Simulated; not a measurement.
System: Nb₃Pb (parent space group No. 223, strained and rattled), 8 atoms in the cell.

```
Nb Pb
1.0
     5.37341    0.03295   -0.03624
     0.03295    5.29482   -0.09243
    -0.03624   -0.09243    5.21939
Nb Pb
6 2
Direct
  0.45014 0.81507 0.98679
  0.73022 0.57491 0.48685
  0.96166 0.81092 0.97780
  0.70296 0.04701 0.49053
  0.20383 0.32740 0.24494
  0.19691 0.31373 0.74948
  0.20676 0.80041 0.50071
  0.69798 0.30183 0.98020
```

Method: PBE, plane waves, PAW datasets (generated soft set 1).

Cutoff 420 eV; k-mesh 2×2×2 Γ-centred; Fermi–Dirac smearing of 0.15 eV; no spin polarisation; no spin–orbit coupling.

As given, the pressure is 10.39 GPa.

```
atom  Fx (eV/Å)  Fy (eV/Å)  Fz (eV/Å)
 Nb1      0.515     -0.044      1.028
 Nb2     -0.102     -0.768     -0.003
 Nb3     -0.522     -0.390      0.613
 Nb4     -0.805      0.676     -0.466
 Nb5      0.447     -0.642     -0.391
 Nb6     -0.353     -0.817     -0.357
 Pb7      0.641      1.305     -1.059
 Pb8      0.180      0.680      0.635
```

(1) The cell is scaled to 98 % of its volume at fixed fractional coordinates. What happens?

## Answers

(1) The pressure rises by 3.95 GPa to 14.34 GPa, a clamped-ion bulk modulus of about 195 GPa at this volume, and the free energy changes by +28.6 meV/atom.

```tsv
atom	Fx (eV/Å)	Fy (eV/Å)	Fz (eV/Å)
Nb1	0.559	-0.053	1.082
Nb2	-0.154	-0.841	-0.012
Nb3	-0.570	-0.399	0.673
Nb4	-0.835	0.740	-0.507
Nb5	0.476	-0.701	-0.424
Nb6	-0.354	-0.862	-0.356
Pb7	0.688	1.390	-1.128
Pb8	0.191	0.726	0.672
```

The stress includes the program's correction for the finite plane-wave basis.

The k-mesh is coarse, so these values belong to this mesh and can lie far from the converged ones. Spin–orbit coupling is left out, which matters for 6p elements such as Tl, Pb and Bi.
